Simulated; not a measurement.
# TaNbCN, space group R3m: a phonon calculation by finite displacements

Computed with the Python package of the program (0.2.0).

Interactive session:
```pycon
>>> from pathlib import Path
>>> import dft as az
>>> import numpy as np
>>> from pymatgen.core import Lattice, Structure
>>> from pymatgen.io.ase import AseAtomsAdaptor
>>> XC = 'PBEsol'
>>> VDW = 'd3bj'
>>> SMEARING = 'methfessel_paxton'
>>> SMEARING_WIDTH = 0.02
>>> SCF_TOL = 1e-05
>>> KMESH = (10, 10, 10)
>>> pmg_structure = Structure(
...     Lattice([(1.58245, 0.91363, 5.19178), (-1.58245, 0.91363, 5.19178), (0.0, -1.82726, 5.19178)]),
...     ['Ta', 'Nb', 'C', 'N'],
...     [
...         (0.2559, 0.2559, 0.2559),
...         (0.74245, 0.74245, 0.74245),
...         (0.99772, 0.99772, 0.99772),
...         (0.50393, 0.50393, 0.50393),
...     ],
... )
>>> crystal = az.Crystal.from_ase(AseAtomsAdaptor.get_atoms(pmg_structure))
>>> calc = (
...     crystal.calculation()
...     .functional(XC, dispersion=VDW)
...     .occupations(SMEARING, width=SMEARING_WIDTH)
...     .mixing('anderson', preconditioner='none')
...     .scf(tolerance=SCF_TOL)
...     .kpoints(*KMESH)
...     .phonons('fd', supercell=1)
... )
>>> done = calc.run(threads=1, runs_dir='phonon_runs')
DeckWarning: basis.ecutwfc = 420 eV, auto-derived from the records' recommended cutoffs: set by Ta (normal level)
>>> folder = Path(done.output_folder) / 'results'
>>> ph = done.phonons
>>> for mode, w in enumerate(ph.gamma_omega_inv_cm, start=1):
...     print(f'Gamma mode {mode:2d}: {w:8.1f} 1/cm  {w / 33.35641:7.3f} THz')
...
Gamma mode  1:      0.0 1/cm    0.000 THz
Gamma mode  2:      0.0 1/cm    0.000 THz
Gamma mode  3:      0.0 1/cm    0.000 THz
Gamma mode  4:    129.9 1/cm    3.895 THz
Gamma mode  5:    129.9 1/cm    3.895 THz
Gamma mode  6:    255.6 1/cm    7.663 THz
Gamma mode  7:    353.6 1/cm   10.600 THz
Gamma mode  8:    353.6 1/cm   10.600 THz
Gamma mode  9:    393.0 1/cm   11.782 THz
Gamma mode 10:    612.7 1/cm   18.369 THz
Gamma mode 11:    682.3 1/cm   20.455 THz
Gamma mode 12:    682.3 1/cm   20.455 THz
>>> print(f'{ph.n_members} displaced supercells, sum-rule residual {ph.asr_residual_pre_ev_ang2:.1e} eV/A^2')
8 displaced supercells, sum-rule residual 1.0e-02 eV/A^2
>>> optical = np.sort(ph.gamma_omega_inv_cm)
>>> print('imaginary modes at Gamma:', int((optical < -10).sum()), '- highest mode', round(float(optical[-1]), 1), '1/cm')
imaginary modes at Gamma: 0 - highest mode 682.3 1/cm
```

Reading the output:
- These settings explore the input space; cutoff and mesh may be short of convergence.
- Spin is left out of this run.
- The cell isn't relaxed first, so the values belong to this volume.
- Dispersion corrections can be off by several per cent in the lattices of metals, and by several GPa in the pressure at a fixed cell.
- For a metal this k-point mesh is coarse: on a finer one energies can move by several to tens of meV an atom and pressures by half a GPa or more, differences at one mesh by less.
- Spin-orbit coupling, which matters for elements this heavy, is left out.
- The structure comes from a database of computed cells and needn't be a stable or known phase.
- Warnings are shown shortened and without file and line.
- The structure is taken as given and the supercell is small; imaginary modes can come from an unrelaxed or unstable start. Phonons of metals also depend on mesh and smearing.
- Timing: 4.3 min on 1 thread of Arm Neoverse V1, with other jobs on the host, peak memory 0.77 GiB.

(Lines on the test bed's own set-up are left out of the output.)
